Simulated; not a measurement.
All numbers below come from an electronic-structure code, DFT PBE, scalar-relativistic, plane waves, PAW. All cells share a 420 eV cutoff and Γ-centred k meshes spaced about 0.3 Å⁻¹ or finer (0.25 for metals, 2π included). Collinear spin in cells that started with moments and kept them past the coarse steps, no spin elsewhere.

These are static total energies at zero pressure. All come from trial cells, and lower structures may exist.

Question: These unrelaxed guesses for Fe2As are each relaxed within their symmetry. Order them by the energy at which they end, lowest first.
A.

```
Fe As
1.0
     3.07078    0.00000    0.00000
     0.00000    3.07078    0.00000
     0.00000    0.00000    8.94576
Fe As
4 2
Direct
  0.50000 0.00000 0.75530
  0.00000 0.50000 0.24470
  0.50000 0.00000 0.07760
  0.00000 0.50000 0.92240
  0.50000 0.00000 0.36650
  0.00000 0.50000 0.63350
```

B.

```
Fe As
1.0
     3.68712    0.00000    0.00000
     0.00000    3.68712    0.00000
     0.00000    0.00000    6.14161
Fe As
4 2
Direct
  0.00000 0.00000 0.00000
  0.50000 0.50000 0.00000
  0.50000 0.00000 0.67000
  0.00000 0.50000 0.33000
  0.50000 0.00000 0.26500
  0.00000 0.50000 0.73500
```

C.

```
Fe As
1.0
     3.73600    0.00000    0.00000
    -1.86800    3.23547    0.00000
     0.00000    0.00000    4.24423
Fe As
2 1
Cartesian
  0.0000 2.1570 3.6350
  1.8680 1.0785 0.6092
  0.0000 0.0000 0.0000
```

Answer: B (ends in P4/nmm, Cu2Sb type, 0 meV/atom), A (ends in P4/nmm, 27 meV/atom), C (ends in P-3m1, 173 meV/atom).

Weakly bound directions are ill-defined at this level, which has no dispersion term (P4/nmm at 14.6 Å³/atom), and this can change margins and order among such cells. Another magnetic order may lie lower. Cells relaxed within their symmetry can be saddle points. The P4/nmm cell has the structure into which a cell as deposited in COD relaxes. Some candidate types were left out of the draw beforehand, so a known form may be missing.

Run times: 8 of the runs behind this (PBE cell relaxation; inputs of 3 to 6 atoms) took 2 to 8.8 min of wall time each (median 4.9 min), on one thread of Intel Xeon at 2.7 GHz. Launch command: `dft run input.yaml --threads 1 --pin off --max-ram 2560MiB --backend cpu --events-out ev --progress --plain --runs-dir out`. The hosts were shared, so the times are rough. The program was a development build.
